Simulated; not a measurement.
# TiO2 (Rutile): O vacancy

What does an O vacancy cost in TiO2 (Rutile), and how do its neighbours move? It is set in a cell of 18 host atoms.

Program: an electronic-structure code. Level of theory: DFT PBE, scalar-relativistic, plane waves, PAW. These are calculated values, not measurements.

3 further runs of the same task are left out: 3 set aside as unsound or not needed.

### Step 1. The structure to begin with

Symmetry: P4_2/mnm, No. 136, tetragonal system. Conventional cell: a = 4.643 Å, b = 4.643 Å, c = 2.964 Å, α = 90.00°, β = 90.00°, γ = 90.00°. Ti (site symmetry mmm) has 6 O at 1.96 to 2.00 Å as nearest neighbours. O (site symmetry m2m) is surrounded by 3 Ti at 1.96 to 2.00 Å.

Structure file:

```xyz
6
Lattice="4.6433 0.0000 0.0000 0.0000 4.6433 0.0000 0.0000 0.0000 2.9639" Properties=species:S:1:pos:R:3 pbc="T T T"
Ti    0.0000    0.0000    0.0000
Ti    2.3216    2.3216    1.4819
O     1.4168    1.4168    0.0000
O     0.9048    3.7384    1.4819
O     3.2265    3.2265    0.0000
O     3.7384    0.9048    1.4819
```

It is the result of an earlier relaxation at this level (volume 10.65 Å³/atom; gap on the mesh: 1.86 eV).

### Step 2. Reference: the perfect crystal in the supercell

File input.yaml:

```yaml
crystal:
  lattice:
    - [0.0, -4.6432750094, 0.0]
    - [-4.6432750094, 0.0, 0.0]
    - [0.0, 0.0, -8.8916460749]
  atoms:
    - { symbol: Ti, position: [0.0, 1.0, 0.6666666667] }
    - { symbol: Ti, position: [0.0, 1.0, 0.3333333333] }
    - { symbol: Ti, position: [0.0, 1.0, 0.0] }
    - { symbol: Ti, position: [0.5, 0.5, 0.5] }
    - { symbol: Ti, position: [0.5, 0.5, 0.1666666667] }
    - { symbol: Ti, position: [0.5, 0.5, 0.8333333333] }
    - { symbol: O, position: [0.6948717478, 0.6948717478, 0.6666666667] }
    - { symbol: O, position: [0.6948717478, 0.6948717478, 0.3333333333] }
    - { symbol: O, position: [0.6948717478, 0.6948717478, 0.0] }
    - { symbol: O, position: [0.1948717478, 0.8051282522, 0.5] }
    - { symbol: O, position: [0.1948717478, 0.8051282522, 0.1666666667] }
    - { symbol: O, position: [0.1948717478, 0.8051282522, 0.8333333333] }
    - { symbol: O, position: [0.3051282522, 0.3051282522, 0.6666666667] }
    - { symbol: O, position: [0.3051282522, 0.3051282522, 0.3333333333] }
    - { symbol: O, position: [0.3051282522, 0.3051282522, 0.0] }
    - { symbol: O, position: [0.8051282522, 0.1948717478, 0.5] }
    - { symbol: O, position: [0.8051282522, 0.1948717478, 0.1666666667] }
    - { symbol: O, position: [0.8051282522, 0.1948717478, 0.8333333333] }
basis:
  ecutwfc: 420
  xc_grid: 2
kpoints:
  mp_grid: { grid: [3, 3, 2], shift: [0.0, 0.0, 0.5] }
hamiltonian:
  xc: pbe
scf:
  occupations: { method: gaussian, width: 0.01 }
output:
  forces: true
  stress: true
  eigenvalues: true
  write_density: true
  write_potential: true
  elf: true
  volumetric_format: npy
```

Command:

```
> dft run input.yaml --threads 2 --pin off --max-ram 5120MiB --backend cpu --events-out ev --progress --plain --runs-dir out
```

Further runs follow: relaxing the defect.

**Question.** What will these runs give? Wanted: formation energy, neutral; nearest atoms after relaxation, one image of each, neutral.

The runs gave:

| quantity | value |
| --- | --- |
| formation energy, neutral | 4.74 eV |
| nearest atoms after relaxation, one image of each, neutral | 2 Ti at 2.24 Å, 1 O at 2.35 Å, 1 Ti at 2.38 Å, 1 O at 2.73 Å, 2 O at 2.74 Å, 1 O at 2.75 Å, 2 O at 2.91 Å |

In words: Forming the neutral defect takes 4.74 eV with the elements as reservoirs. With elemental O as the reservoir this is the highest cost; O-poor conditions lower it. Spin polarisation was off in the neutral run, so a moment could not show there. A cell of 18 sites leaves finite-size errors of tenths of an eV, or more where the defect fills or empties host bands. Other minima may exist.

Wall-clock times, where recorded: PBE single point (18 atoms), 3 s; PBE cell relaxation (6 atoms), 32 s; PBE relaxation (17 atoms), 3.5 min. They ran on 2 threads of Arm Neoverse V1. The times give a sense of scale, and aren't a controlled comparison. The machines were shared with other jobs. The program was a development build.
